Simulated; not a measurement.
AlN (P6_3mc), ideal shear of a crystal plane

Computed with DFT r2SCAN, scalar-relativistic, plane waves, PAW. Cutoff 500 eV, Γ-centred 8×8×3 k-points, Gaussian smearing of 0.05 eV. No spin polarisation. Energies are free energies at this smearing, counted from the undisturbed cell; pressure is positive in compression.

The undisturbed cell (relaxed at this level):

```xyz
8
Lattice="-3.1067 0.0000 0.0000 -1.5533 -2.6905 0.0000 0.0000 0.0000 9.9568" Properties=species:S:1:pos:R:3 pbc="T T T"
Al   -1.5533   -0.8968    9.0069
Al   -1.5533   -0.8968    4.0285
Al   -3.1067   -1.7936    1.5393
Al   -3.1067   -1.7936    6.5177
N    -1.5533   -0.8968    0.9499
N    -1.5533   -0.8968    5.9283
N    -3.1067   -1.7936    3.4391
N    -3.1067   -1.7936    8.4175
```

The cut lies on the cell's a–b face, a (0 0 1) plane (indices in the standard cell, whose axes needn't be the Cartesian ones shown) of area 8.36 Å², between layers 1.90 Å apart. Vector c is tilted by f times 1·a + 0·b (length 3.107 Å) with the atoms' Cartesian places fixed: one unrelaxed fault a cell. The traction is dγ/du, the slope of γ against the slip u in Å. Some rows repeat others by symmetry and weren't run.

| f | γ (mJ/m²) | traction (GPa) |
| --- | --- | --- |
| 0.0000 | 0 | 0.0 |
| 0.1000 | 237 | 15.1 |
| 0.2000 | 913 | 27.6 |
| 0.3000 | 1858 | 31.2 |
| 0.4000 | 2703 | 20.9 |
| 0.5000 | 3044 | 0.0 |
| 0.6000 | 2703 | -20.9 |
| 0.7000 | 1858 | -31.2 |
| 0.8000 | 913 | -27.6 |
| 0.9000 | 237 | -15.1 |

Question: Read off the first barrier and the stress needed to climb it, and compare with Frenkel's sinusoid.

Answer: The first sampled maximum lies at f = 0.500, a slip of 1.55 Å, with γ ≈ 3044 mJ/m², which stands in for the unstable fault energy γ_us, and the steepest sampled slope before it is 31.2 GPa. A sinusoid γ = γ_us sin²(πu/λ) with its maximum there has λ = 3.11 Å and a largest slope πγ_us/λ = 30.8 GPa (1 mJ/m² per Å = 0.01 GPa). The stand-in is too high: the stress and forces give a traction of 6.9 GPa across the line at this point, so it is no saddle, and slip that bends off the line crosses lower.

Question: Is there a metastable fault on this line?

Answer: Apart from points where γ returns to about zero, no local minimum shows among the samples, so at this sampling the line offers no fault for a dislocation to split on; a fault can still lie off the line.

The cut is rigid; relaxing the faces lowers these energies and usually the stresses.

Cost: 6 runs of about 4.1 core-minutes in all, on Arm Neoverse V1 (shared hosts).